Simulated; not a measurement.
Crystal: MoS2.

```
Mo S
1.0
     1.58000    0.91221    6.15000
    -1.58000    0.91221    6.15000
     0.00000   -1.82443    6.15000
Mo S
1 2
Direct
  0.00000 0.00000 0.00000
  0.41700 0.41700 0.41700
  0.25000 0.25000 0.25000
```

Measurements of this composition are mostly on another form, of space group No. 194.

```yaml
Program: an electronic-structure code
Task: relaxation of cell and atoms
Functional: PBE0
Potentials_or_basis: built-in PAW
Cutoff: "420 eV (not typed: the program's choice for these potentials)"
k_mesh: 6 × 6 × 6
Occupations: fermi-dirac, width 0.05 eV
Spin: no spin polarisation
```

At the start: volume 17.73 Å³/atom.

Problem. Where does the relaxation end?

Solution. It ends after 13 steps and the volume is 20.82 Å³/atom (+17.4 %); space group R3m (No. 160, to 0.05 Å).

Step by step:
| step | energy change (eV) | largest force (eV/Å) | volume (Å³) |
| --- | --- | --- | --- |
| 1 | 0.0000 | 0.0948 | 53.18 |
| 2 | -0.0255 | 0.1008 | 55.45 |
| 3 | -0.0327 | 0.0183 | 56.99 |
| 4 | -0.0343 | 0.1261 | 59.01 |
| 5 | -0.0356 | 0.0207 | 59.12 |
| 6 | -0.0356 | 0.0028 | 59.31 |
| 7 | -0.0380 | 0.0034 | 59.31 |
| 8 | -0.0388 | 0.0290 | 60.35 |
| 9 | -0.0391 | 0.0268 | 61.52 |
| 10 | -0.0391 | 0.0005 | 61.81 |
| 11 | -0.0390 | 0.0047 | 62.36 |
| 12 | -0.0390 | 0.0006 | 62.45 |
| 13 | -0.0395 | 0.0006 | 62.45 |

Final structure:
```cif
data_structure
_symmetry_space_group_name_H-M 'P 1'
_symmetry_Int_Tables_number 1
_cell_length_a 7.4947
_cell_length_b 7.4947
_cell_length_c 7.4947
_cell_angle_alpha 24.256
_cell_angle_beta 24.256
_cell_angle_gamma 24.256
_cell_volume 62.45
loop_
_atom_site_label
_atom_site_type_symbol
_atom_site_fract_x
_atom_site_fract_y
_atom_site_fract_z
_atom_site_occupancy
Mo1 Mo 0.00011 0.00011 0.00011 1
S1 S 0.40443 0.40443 0.40443 1
S2 S 0.26246 0.26246 0.26246 1
```

Caveat: the volume moved by over 15 %; the plane-wave basis is chosen anew once the cell has moved, so the energies of steps on either side of that aren't comparable; the PAW data sets come from PBE, with cores solved anew for the run's functional, which leaves a small shift of forces and pressure.

Run time: the PBE0 cell relaxation behind this (3 atoms in its input) took 4.4 min on one NVIDIA H100 GPU, with 2 threads of AMD EPYC 7R13 (Zen 3). The host was shared, so the time is rough. The program was a development build.
